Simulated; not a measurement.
NbIr under changes of volume

One of the cells (15.684 Å³/atom); the others are scaled copies at fixed shape and fractional positions:

```
Ir Nb
1.0
     2.85035    0.00000    0.00000
     0.00000    2.85035    0.00000
     0.00000    0.00000    3.86100
Ir Nb
1 1
Direct
  0.00000 0.00000 0.00000
  0.50000 0.50000 0.50000
```

| Property | Result |
| --- | --- |
| Program | unnamed code |
| Functional | LDA |
| Potentials or basis | built-in PAW |
| Cutoff | 420 eV (not typed: the program's choice for these potentials) |
| k mesh | 9 × 9 × 7 |
| Occupations | fermi-dirac, width 0.05 eV |
| Spin | no spin polarisation |

```tsv
volume (Å³/atom)	energy over the lowest point (meV/atom)	pressure (GPa)
14.743	17.75	11.4
15.057	2.47	4.5
15.371	0.00	-1.7
15.684	8.97	-7.2
15.998	28.18	-12.2
16.312	56.53	-16.6
16.625	?	?
```

Problem. What does the run at 16.625 Å³/atom give?

Solution. Energy over the lowest point 93.06 meV/atom; pressure -20.5 GPa.

Worked out: A Birch-Murnaghan fit of order 3 (a polynomial in V^(-2/3)) to the other rows has its minimum at 15.28 Å³/atom with B0 = V·E''(V) = 294 GPa and B' = 4.5 at fixed shape and positions, which overstates the stiffness. It gives 92.93 meV/atom at 16.625 Å³/atom, against the run's 93.06, and -dE/dV = -20.6 GPa, against -20.5.

Energies are extrapolated to zero smearing.

Caveats: the PAW data sets come from PBE, with cores solved anew for the run's functional, which leaves a small shift of forces and pressure.

Cost: 7 timed runs behind this (LDA single point; inputs of 2 atoms) needed 1.1 to 1.2 s of wall time each (median 1.1 s), on 2 threads of Arm Neoverse V1. Launch command: `dft run input.yaml --threads 2 --pin off --max-ram 5632MiB --backend cpu --events-out ev --progress --plain --runs-dir out`. The hosts were shared, and the program was a development build.
